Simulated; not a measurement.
**RbAu: properties at the relaxed cell**

An exercise on one series of results from a longer session: the logs are not shown, and one member is left open.

Program: an electronic-structure code. Level of theory: DFT PBE, scalar-relativistic, plane waves, PAW. These are calculated values, not measurements.

1 further run of the same task is left out (set aside as unsound or not needed).

### The system as given

The structure is cubic, space group Pm-3m (No. 221). Conventional cell: a = 4.195 Å, b = 4.195 Å, c = 4.195 Å, α = 90.00°, β = 90.00°, γ = 90.00°. Rb (site symmetry m-3m) is surrounded by 8 Au at 3.63 Å. Au (site symmetry m-3m) is surrounded by 8 Rb at 3.63 Å.

As a file:

```cif
data_structure
_symmetry_space_group_name_H-M 'P 1'
_symmetry_Int_Tables_number 1
_cell_length_a 4.1952
_cell_length_b 4.1952
_cell_length_c 4.1952
_cell_angle_alpha 90.000
_cell_angle_beta 90.000
_cell_angle_gamma 90.000
_cell_volume 73.84
loop_
_atom_site_label
_atom_site_type_symbol
_atom_site_fract_x
_atom_site_fract_y
_atom_site_fract_z
_atom_site_occupancy
Rb1 Rb 0.50000 0.50000 0.50000 1
Au1 Au 0.00000 0.00000 0.00000 1
```

It is the result of an earlier relaxation at this level (volume 36.92 Å³/atom; gap on the mesh: 0.41 eV).

The first run:

File input.yaml:

```yaml
crystal:
  lattice:
    - [4.195233578, 0.0, 0.0]
    - [0.0, 4.195233578, 0.0]
    - [0.0, 0.0, 4.195233578]
  atoms:
    - { symbol: Rb, position: [0.5, 0.5, 0.5] }
    - { symbol: Au, position: [0.0, 0.0, 0.0] }
basis:
  ecutwfc: 420
kpoints:
  mp_grid: { grid: [10, 10, 10] }
  band_path:
    path:
      - [[0.0, 0.0, 0.0], [0.0, 0.5, 0.0], [0.5, 0.5, 0.0], [0.0, 0.0, 0.0], [0.5, 0.5, 0.5], [0.0, 0.5, 0.0]]
      - [[0.5, 0.5, 0.5], [0.5, 0.5, 0.0]]
    npoints: 14
hamiltonian:
  xc: pbe
scf:
  occupations: { method: gaussian, width: 0.01 }
  n_extra_bands: 6
output:
  forces: true
  stress: true
  eigenvalues: true
  populations: true
  dos: { projected: true, de: 0.02, nscf_kmesh: { grid: [15, 15, 15] } }
  bader: true
  write_density: true
  write_potential: true
  elf: true
  volumetric_format: npy
```

The run is started by

```
dft run input.yaml --threads 1 --pin off --max-ram 2560MiB --backend cpu --events-out ev --progress --plain --runs-dir out
```

Among the steps run: Electronic structure at the relaxed geometry; Seeking the band edges over the whole zone; Eigenvalues a small step from each edge; The cell as listed, for comparison; Point at V/V0 = 0.97; Point at V/V0 = 1.03; Volume × 0.94; Point at V/V0 = 1.06; Volume × 0.91; Volume × 1.10; The cell scaled to 0.88 of its volume.

One of the session's tables, all rows but one given; the rest of the session is left out.

It belongs to the step «Equation of state». 

| volume (Å³/atom) | energy above the lowest point (meV/atom) | pressure (GPa) | gap on the mesh (eV) |
| --- | --- | --- | --- |
| 32.488 | 25.7 | 2.11 | 0.07 |
| 33.595 | 13.6 | 1.43 | 0.16 |
| 34.703 | 5.7 | 0.87 | 0.25 |
| 35.810 | 1.3 | 0.40 | 0.33 |
| 36.918 | 0.0 | 0.00 | 0.41 |
| 38.026 | ? | ? | ? |
| 39.133 | 4.5 | -0.62 | 0.54 |
| 40.610 | 11.6 | -0.92 | 0.63 |

Q: Estimate the row for volume (Å³/atom) = 38.026 from the others.

Worked estimate for «energy above the lowest point (meV/atom)». A straight line through the neighbours (36.918, 0.0) and (39.133, 4.5) gives 0.0 + (4.5 − 0.0) × (38.026 − 36.918) / (39.133 − 36.918) = 2.3; a parabola fitted to 4 rows on both sides gives 1.2.

The run gave: energy above the lowest point (meV/atom): 1.2; pressure (GPa): -0.33; gap on the mesh (eV): 0.48. In «energy above the lowest point (meV/atom)» the line misses by +1.1 and the parabola by 0.0.

Limits of these values: Absorption along x passes 10⁴ cm⁻¹ at 2.0 eV, beside a least direct gap of 1.84 eV on the SCF mesh; the indirect gap of 0.41 eV gives no absorption without phonons.

Run times: 13 of the runs behind this (inputs of 2 atoms) took 3.6 to 62 s of wall time each (median 4.8 s), on one thread of Arm Neoverse V1. For example: PBE single point (9 runs), 3.6 to 21 s each; PBE cell relaxation, 24 s. Each time covers all that its run computed. The hosts were shared with other jobs. The program was a development build.
